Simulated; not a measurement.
## RbH (Fm-3m) under several functionals

Plane-wave DFT with scalar-relativistic PAW potentials. The same structure was relaxed (cell and atoms, symmetry kept) in separate runs at each level. No spin polarisation.

| level | cutoff (eV) | k mesh | V (Å³/atom) | a (Å) | gap (eV) |
| --- | --- | --- | --- | --- | --- |
| LDA | 420 | 8×8×8 | 24.271 | 5.791 | 2.43 |
| PBEsol | 420 | 8×8×8 | 25.986 | 5.924 | 2.69 |
| PBE | 420 | 8×8×8 | 27.604 | 6.044 | 2.92 |

**Question.** Where does PBE+D3(BJ) (420 eV, k mesh 8×8×8) fall?

**Answer.** V (Å³/atom) 26.148, a (Å) 5.936, gap (eV) 2.89. Its volume is between those of PBEsol and PBE. The usual order of volumes, LDA < PBEsol < PBE, holds here (24.271, 25.986, 27.604 Å³/atom). As a rule LDA overbinds; PBEsol, built on the gradient expansion of slowly varying densities, lies between LDA and PBE; PBE's stronger gradient term for exchange weakens bonds. Adding D3 to PBE changes the volume by -5.3 %; the term is attractive, so it pulls cells in. In ionic crystals its C6 for cations, set by coordination number and not by charge, is often too large, so it can pull in too far. Each gap belongs to its own cell, so it mixes the functional's effect with that of the volume; gaps are the least found on the k mesh or on a band path.

Time and hardware: 4 timed runs behind this (inputs of 2 atoms) took 1.4 to 2.6 s of wall time each, on 1 to 2 threads of Arm Neoverse V2 or Intel Xeon 6975P-C (Granite Rapids), where recorded. For example: PBEsol cell relaxation, 1.4 s on 2 threads; LDA cell relaxation, 2.6 s on one thread. This isn't a like-for-like benchmark. Some hosts were shared with other jobs. The program was a development build.
